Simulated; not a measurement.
The system is SrFeO3.

```
Sr Fe O
1.0
     3.82881    0.00000    0.00000
     0.00000    3.82881    0.00000
     0.00000    0.00000    3.82881
Sr Fe O
1 1 3
Direct
  0.00000 0.00000 0.00000
  0.50000 0.50000 0.50000
  0.50000 0.50000 0.00000
  0.50000 0.00000 0.50000
  0.00000 0.50000 0.50000
```

The cell is a database's computed one.

Base run:

```yaml
Program: an electronic-structure code
Functional: PBEsol
Potentials_or_basis: built-in PAW
Cutoff: "420 eV (not typed: the program's choice for these potentials)"
k_mesh: 7 × 7 × 7
Occupations: fermi-dirac, width 0.05 eV
Spin: collinear spin, ferromagnetic start
Starting_moments: "[0.0, 3.0, 0.0, 0.0, 0.0] μB"
```

Its results: band gap on the k mesh none (metal or under the smearing width); pressure -6.2 GPa; net moment 3.33 μB per cell; site moments Sr +0.01; Fe +2.56; O +0.15 μB.

The run is repeated on the same cell with these changes: k mesh from 7 × 7 × 7 to 5 × 5 × 5. What comes out?

Band gap on the k mesh none (metal or under the smearing width); pressure -7.1 GPa; net moment 3.10 μB per cell; site moments Sr +0.01; Fe +2.44; O +0.12 μB.

Caveats: a cell with one magnetic atom can't hold antiferromagnetic order, which such compounds often take; semilocal functionals often make such compounds metallic where correlation or magnetic order opens a gap, which also shifts bond lengths; the PAW data sets come from PBE, with cores solved anew for the run's functional, which leaves a small shift of forces and pressure.

Wall times with 5 atoms in the input: PBEsol single point, 2.1 s on 2 threads of Intel Xeon Platinum 8259CL (Skylake/Cascade Lake); PBEsol band structure, 10 s on 2 threads of Arm Neoverse V2. Launch command: `dft run input.yaml --threads 2 --pin off --max-ram 5632MiB --backend cpu --events-out ev --progress --plain --runs-dir out`. Each time covers all that its run computed. The hosts were shared, and the program was a development build.
